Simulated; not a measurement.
Input and command of a calculation (plane waves; scalar-relativistic PAW potentials unless the input names others):

```yaml
crystal:
  lattice:
    - [3.840567649, 0.0, 0.0]
    - [-1.9202838245, 3.326029149, 0.0]
    - [0.0, 0.0, 6.523302375]
  atoms:
    - { symbol: Xx, position: [0.0, 0.0, 0.0] }
    - { symbol: Se, position: [0.3333333333, 0.6666666667, 0.2412719741] }
    - { symbol: Se, position: [0.6666666667, 0.3333333333, 0.7587280259] }
basis:
  ecutwfc: 500
kpoints:
  mp_grid: { grid: [12, 12, 6] }
hamiltonian:
  xc: r2scan
scf:
  occupations: { method: gaussian, width: 0.02 }
  max_iter: 100
output:
  forces: true
  eigenvalues: true
  stress: true
```

```bash
dft run input.yaml --threads 2 --pin off --max-ram 5120MiB --backend cpu --events-out ev --progress --plain --runs-dir out
```

What will the program do with this input?

The program refuses it, because of an unknown element (crystal.atoms[0].symbol: "Sn" → "Xx"). With the sound run's settings it is accepted.

Abridged log:
```
Error: YAML parse error: error: line 7 column 17: `Xx` is not an element symbol (H … Og, case-exact)
 --> <input>:7:17
  |
5 |     - [0.0, 0.0, 6.523302375]
6 |   atoms:
7 |     - { symbol: Xx, position: [0.0, 0.0, 0.0] }
  |                 ^ `Xx` is not an element symbol (H … Og, case-exact)
8 |     - { symbol: Se, position: [0.3333333333, 0.6666666667, 0.2412719741] }
9 |     - { symbol: Se, position: [0.6666666667, 0.3333333333, 0.7587280259] }
  |
```